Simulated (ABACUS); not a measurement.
The system is ZnSe (Stilleite).

```
Se Zn
1.0
     0.00000    2.83380    2.83380
     2.83380    0.00000    2.83380
     2.83380    2.83380    0.00000
Se Zn
1 1
Cartesian
  1.4169 1.4169 1.4169
  0.0000 0.0000 0.0000
```

Base run:

```yaml
Program: ABACUS 3.10.1
Functional: PW91
Potentials_or_basis: SPMS ONCV 1.0 PBE
Cutoff: 1184 eV
Density_cutoff: 4735 eV
Basis: plane waves
k_mesh: 6 × 6 × 6
Occupations: fermi-dirac, width 0.05 eV
Spin: no spin polarisation
```

Its results: band gap on the k mesh 1.25 eV, direct.

The run is repeated on the same cell with these changes: functional from PW91 to rPW86PBE; potentials or basis from SPMS ONCV 1.0 PBE to unnamed-code NC PBE. What comes out?

Band gap on the k mesh 1.17 eV, direct.

A k mesh can miss the band edges.

Not every run made on this cell is shown here.

Of two timed runs behind this (inputs of 2 atoms), the shorter needed 8.7 s of wall time and the longer 13 s, on 4 MPI ranks of AMD EPYC 7R13 (Zen 3) or Intel Xeon Platinum 8488C (Sapphire Rapids). The hosts were shared, so the times are rough.
